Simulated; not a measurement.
SiO2 (Cristobalite):

```
Si O
1.0
     4.98200    0.00000    0.00000
     0.00000    4.98200    0.00000
     0.00000    0.00000    6.96300
Si O
4 8
Cartesian
  3.9805 1.0015 5.2222
  3.4925 3.4925 3.4815
  1.0015 3.9805 1.7408
  1.4895 1.4895 0.0000
  0.5155 1.1951 5.7227
  1.2959 3.0065 0.5004
  4.4665 3.7869 2.2412
  3.6861 1.9755 3.9819
  3.0065 1.2959 6.4626
  3.7869 4.4665 4.7218
  1.9755 3.6861 2.9811
  1.1951 0.5155 1.2403
```

```yaml
Program: an electronic-structure code
Task: relaxation of cell and atoms
Functional: PBE
Dispersion: D3(BJ)
Potentials_or_basis: built-in PAW
Cutoff: "420 eV (not typed: the program's choice for these potentials)"
k_mesh: 6 × 6 × 4
Occupations: fermi-dirac, width 0.05 eV
Spin: no spin polarisation
```

At the start: volume 14.40 Å³/atom.

Q: How do energy, volume and symmetry change on relaxing?

A: It ends after 9 steps and the volume is 13.92 Å³/atom (-3.3 %); space group P4_12_12 (No. 92, to 0.05 Å).

The path:
```tsv
step	energy change (eV)	largest force (eV/Å)	volume (Å³)
1	0.0000	0.4143	172.82
2	-0.0472	0.2744	174.62
3	-0.0706	0.0891	176.17
4	-0.0915	0.0667	173.94
5	-0.1254	0.0051	168.56
6	-0.1270	0.0054	168.11
7	-0.1138	0.0054	168.11
8	-0.1180	0.0021	167.05
9	-0.1146	0.0021	167.05
```

Final structure:
```
Si O
1.0
     4.94683    0.00000    0.00000
     0.00000    4.94683    0.00000
     0.00000    0.00000    6.82630
Si O
4 8
Direct
  0.80922 0.19078 0.75000
  0.69078 0.69078 0.50000
  0.19078 0.80922 0.25000
  0.30922 0.30922 0.00000
  0.12380 0.23503 0.81074
  0.26497 0.62380 0.06074
  0.87620 0.76497 0.31074
  0.73503 0.37620 0.56074
  0.62380 0.26497 0.93926
  0.76497 0.87620 0.68926
  0.37620 0.73503 0.43926
  0.23503 0.12380 0.18926
```

Caveat: the plane-wave basis is chosen anew once the cell has moved, so the energies of steps on either side of that aren't comparable; the pressure holds a Pulay correction of +0.6 GPa for the finite cutoff.

Timing: the PBE+D3(BJ) cell relaxation behind this (12 atoms in its input) needed 48 s (wall time) on 4 threads of Arm Neoverse V2, with a peak memory of 0.55 GiB. The command was `dft run input.yaml --threads 4 --pin off --max-ram 11264MiB --backend cpu --events-out ev --progress --plain --runs-dir out`. The host was shared, and the program was a development build.
